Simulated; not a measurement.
Start of a relaxation, Cl put at a bridge S-Sn site (SnS, Fm-3m (No. 225), (1 0 0) face):

```yaml
crystal:
  lattice:
    - [4.05837, 0.00000, 0.00000]
    - [0.00000, 4.05837, 0.00000]
    - [0.00000, 0.00000, 24.73941]
  atoms:
    - { symbol: Sn, position: [0.00000, 0.00000, 0.34358] }
    - { symbol: S, position: [0.50000, 0.50000, 0.34358] }
    - { symbol: Sn, position: [0.50000, 0.50000, 0.45521] }
    - { symbol: S, position: [0.00000, 0.00000, 0.45563] }
    - { symbol: Sn, position: [0.00000, 0.00000, 0.56763] }
    - { symbol: S, position: [0.50000, 0.50000, 0.56599] }
    - { symbol: Cl, position: [0.75000, 0.25000, 0.64605] }
```

Level of theory: DFT PBEsol, scalar-relativistic, plane waves, PAW. Plane waves to 420 eV, a k mesh through Γ of 7×7×1 on the computed 7-atom cell and Gaussian smearing (0.05 eV); collinear spin from starting moments 0 0 0 0 0 0 1 μB. A dipole correction removes the field between periodic images along c.

Atoms 1, 2 (counted from 1) are held. The cell is fixed. Force threshold 0.03 eV/Å.

```tsv
step	E − E_final (eV)	largest force (eV/Å)
1	1.127	2.595
2	0.603	1.041
3	0.340	0.750
4	0.199	0.251
5	0.132	0.219
6	0.087	0.215
7	0.048	0.175
8	0.018	0.355
9	0.012	0.449
10	0.000	0.035
11	0.000	0.034
12	0.000	0.004
```

(1) What is the final structure?

The end is the local minimum or symmetric point that this start leads to. The slab is only 5.7 Å thick, so the energy isn't converged with thickness.

Results:

(1)
```
CELL_PARAMETERS angstrom
4.05837 0.00000 0.00000
0.00000 4.05837 0.00000
0.00000 0.00000 24.73941
ATOMIC_POSITIONS crystal
Sn 0.00000 0.00000 0.34358
S 0.50000 0.50000 0.34358
Sn 0.48863 0.51137 0.45614
S 0.00132 0.99868 0.45078
Sn 0.96518 0.03482 0.57991
S 0.46300 0.53700 0.56737
Cl 0.96152 0.03848 0.67456
```

The reference crystal is the rock-salt form of SnS, which isn't its usual structure.

Cost: 1 run of about 17 core-minutes, on Arm Neoverse V2 (shared hosts).